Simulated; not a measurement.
# Ga2S3 — quadrupolar parameters

The cell is a COD entry, ions relaxed with PBE at fixed cell.

Space group Cc (No. 9); a = 11.1070, b = 6.3950, c = 7.0210 Å, β = 121.17°.

| site | Wyckoff | site symmetry | x | y | z |
| --- | --- | --- | --- | --- | --- |
| Ga1 | 4a | 1 | 0.5415 | 0.9028 | 0.1242 |
| Ga3 | 4a | 1 | 0.2001 | 0.9322 | 0.1158 |
| S5 | 4a | 1 | 0.4923 | 0.5843 | 0.9804 |
| S7 | 4a | 1 | 0.3385 | 0.9012 | 0.5026 |
| S9 | 4a | 1 | 0.6770 | 0.0818 | 0.0098 |

One atom of each set is listed; the run and its k-mesh use a cell of 10 atoms with edges of 6.41, 6.41, 7.02 Å.

All values are calculated (DFT, PBE, plane waves and PAW, scalar-relativistic, 420 eV cutoff, Γ-centred 8×8×7 k-points, Fermi–Dirac smearing 0.02 eV), not measured.

C_Q = eQV_zz/h, which is 24.18 MHz for Q = 1 b and V_zz = 10²¹ V/m²; η = (V_xx − V_yy)/V_zz.

69Ga: I = 3/2, Q = 171.0 mb; ³³S: I = 3/2, Q = -69.40 mb. Q values from Pyykkö, Mol. Phys. 116, 1328 (2018).

(1) What field gradients does the calculation give at each kind of site?

Results:

(1) 

```json
{"site": "Ga1", "atoms": "2", "first shell": "4 S at 2.21–2.34 Å", "V_zz (10²¹ V/m²)": "-5.40", "η": "0.33", "C_Q (MHz)": "-22.3"}
{"site": "Ga3", "atoms": "2", "first shell": "4 S at 2.21–2.34 Å", "V_zz (10²¹ V/m²)": "-5.67", "η": "0.18", "C_Q (MHz)": "-23.4"}
{"site": "S5", "atoms": "2", "first shell": "2 Ga at 2.21 Å, angle 105°", "V_zz (10²¹ V/m²)": "-15.42", "η": "0.49", "C_Q (MHz)": "25.9"}
{"site": "S7", "atoms": "2", "first shell": "3 Ga at 2.32–2.34 Å", "V_zz (10²¹ V/m²)": "-9.37", "η": "0.11", "C_Q (MHz)": "15.7"}
{"site": "S9", "atoms": "2", "first shell": "3 Ga at 2.32–2.34 Å", "V_zz (10²¹ V/m²)": "-9.57", "η": "0.04", "C_Q (MHz)": "16.1"}
```

At Ga1 and Ga3 V_zz points along its shortest bond, to S (within 4°) in each case. At S7 and S9 V_zz stands upright on the plane through its three neighbours (within 2°) in each case. At S5 V_zz stands upright on the plane of its two bonds (within 1°).

The relaxation (4 steps) took 95 s of wall time (5.6 min of CPU time) and 1.6 GiB at its peak, on 4 threads of Intel Xeon Platinum 8488C (Sapphire Rapids) (x86_64; 16 cores open to the job, memory cap 8.0 GiB, no GPU), a shared host with a load of 0.5 a core.
